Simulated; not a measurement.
CrB2:

```
Cr B
1.0
     2.97000    0.00000    0.00000
    -1.48500    2.57210    0.00000
     0.00000    0.00000    3.07000
Cr B
1 2
Direct
  0.00000 0.00000 0.00000
  0.66667 0.33333 0.50000
  0.33333 0.66667 0.50000
```

Base run:

* Program: an electronic-structure code
* Functional: revPBE
* Potentials or basis: built-in PAW
* Cutoff: 420 eV (not typed: the program's choice for these potentials)
* k mesh: 10 × 10 × 9
* Occupations: fermi-dirac, width 0.05 eV
* Spin: collinear spin, ferromagnetic start
* Starting moments: [3.0, 0.0, 0.0] μB

Its results: band gap on the k mesh none (metal or under the smearing width); pressure -0.1 GPa; net moment 1.31 μB per cell; site moments Cr +1.24; B -0.01 μB.

The run is repeated on the same cell with these changes: functional from revPBE to PBE. What comes out?

Band gap on the k mesh none (metal or under the smearing width); pressure -4.4 GPa; net moment 1.24 μB per cell; site moments Cr +1.18; B -0.01 μB.

PBE binds more tightly than revPBE, so the same cell stands under less pressure.

Caveats: a cell with one magnetic atom can't hold antiferromagnetic order, which such compounds often take; the PAW data sets come from PBE, with cores solved anew for the run's functional, which leaves a small shift of forces and pressure (some runs).

Wall times with 3 atoms in the input: PBE band structure, 3 s on 2 threads of Intel Xeon Platinum 8488C (Sapphire Rapids); revPBE band structure, 3.2 s on 2 threads of Intel Xeon 6975P-C (Granite Rapids). The times give a sense of scale, and aren't a controlled comparison. The hosts were shared, so the times are rough. The program was a development build.
